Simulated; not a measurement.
SrC2:

```
CELL_PARAMETERS angstrom
-2.05715 2.05715 3.38300
2.05715 -2.05715 3.38300
2.05715 2.05715 -3.38300
ATOMIC_POSITIONS crystal
Sr 0.00000 0.00000 0.00000
C 0.58800 0.58800 0.00000
C 0.41200 0.41200 0.00000
```

Base run:

* Program: an electronic-structure code
* Functional: PBEsol
* Potentials or basis: all-electron LAPW, non-relativistic
* Cutoff: 687 eV
* Density cutoff: 2747 eV
* Basis error allowed: 0.002 eV/atom
* k mesh: 9 × 9 × 9
* Occupations: fermi-dirac, width 0.05 eV
* Spin: no spin polarisation

Its results: band gap on the k mesh 1.81 eV, indirect (least direct gap 2.55 eV); pressure 5.2 GPa; largest force 6.606 eV/Å.

Q: After a change of settings the same cell gave: band gap on the k mesh 1.82 eV, indirect (least direct gap 2.58 eV); pressure 2.5 GPa; largest force 5.996 eV/Å. Which change was it?
A. functional from PBEsol to LDA; potentials or basis from all-electron LAPW, non-relativistic to all-electron LAPW, scalar-relativistic
B. potentials or basis from all-electron LAPW, non-relativistic to all-electron LAPW, inner shells corrected to Dirac's equation
C. potentials or basis from all-electron LAPW, non-relativistic to all-electron LAPW, scalar-relativistic; k mesh from 9 × 9 × 9 to 7 × 7 × 7
D. potentials or basis from all-electron LAPW, non-relativistic to all-electron PAW datasets made for the crystal

A: A.

Caveats: forces of over 1 eV/Å show positions far from the minimum, so gaps and moduli don't describe the material at rest; relativity is left out, which matters for the heavier elements (some runs).

Not every run made on this cell is shown here.

Wall times with 3 atoms in the input: PBEsol band structure (5 runs), 40 to 64 s each; PBEsol single point, 58 s; LDA band structure, 65 s. They ran on 2 threads of various Arm Neoverse and Intel Xeon processors. Launch command of the longest: `dft run input.yaml --threads 2 --pin off --max-ram 6144MiB --backend cpu --events-out ev --progress --plain --runs-dir out`. Each time covers all that its run computed. The hosts were shared with other jobs. The program was a development build.
